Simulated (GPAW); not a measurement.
## AlAs in GPAW: convergence with basis set

AlAs:

```xyz
2
Lattice="0.0000 2.8304 2.8304 2.8304 0.0000 2.8304 2.8304 2.8304 0.0000" Properties=species:S:1:pos:R:3 pbc="T T T"
As    4.1914    4.3489    4.2859
Al    0.1502   -0.1319    0.0045
```

The cell isn't the ideal one: atoms moved at random, drawn with an rms of 0.15 Å.

| Quantity | Value |
| --- | --- |
| Program | GPAW 26.7.0 |
| Task | convergence study |
| Functional | PBE |
| Potentials or basis | GPAW PAW data sets (gpaw-data 1.2.1) |
| Basis | lcao:sz(dzp) |
| Grid spacing | 0.16 Å |
| k mesh | 5 × 5 × 5 |
| Occupations | fermi-dirac, width 0.05 eV |
| Spin | no spin polarisation |

These are the settings of the first run; the series varies basis set, with any setting tied to it.

Hardware: 1 thread of Arm Neoverse V2 (shared host).

Question: The values tried are lcao:sz(dzp), lcao:szp(dzp), lcao:dz(dzp), lcao:dzp, fd, pw, loosest first. From which on does the gap on the mesh stay within 0.01 eV of the tightest run that finished?

Answer: From lcao:dzp on.

| basis set | energy less the tightest run, at zero smearing (meV/atom) | largest force (eV/Å) | gap on the mesh (eV) | SCF cycles | CPU time (s) | peak memory (GiB) |
| --- | --- | --- | --- | --- | --- | --- |
| lcao:sz(dzp) | 567.20 | 3.629 | 0.850 | 8 | 35 | 0.16 |
| lcao:szp(dzp) | 264.45 | 3.240 | 0.762 | 9 | 150 | 0.17 |
| lcao:dz(dzp) | 353.96 | 3.188 | 0.888 | 9 | 55 | 0.16 |
| lcao:dzp | 101.22 | 3.117 | 0.684 | 9 | 180 | 0.18 |
| fd | 2.36 | 2.965 | 0.693 | 10 | 34 | 0.29 |
| pw | 0.00 | 2.959 | 0.693 | 9 | 17 | 0.17 |

Not settled before the last step: the energy (to 1 meV/atom), the largest force (to 0.005 eV/Å). The tightest run that finished is the yardstick and may itself not be fully converged.

Caveat, for the tightest run too: the k mesh is coarse; an odd mesh through Γ misses points on the zone boundary, where band edges often lie.
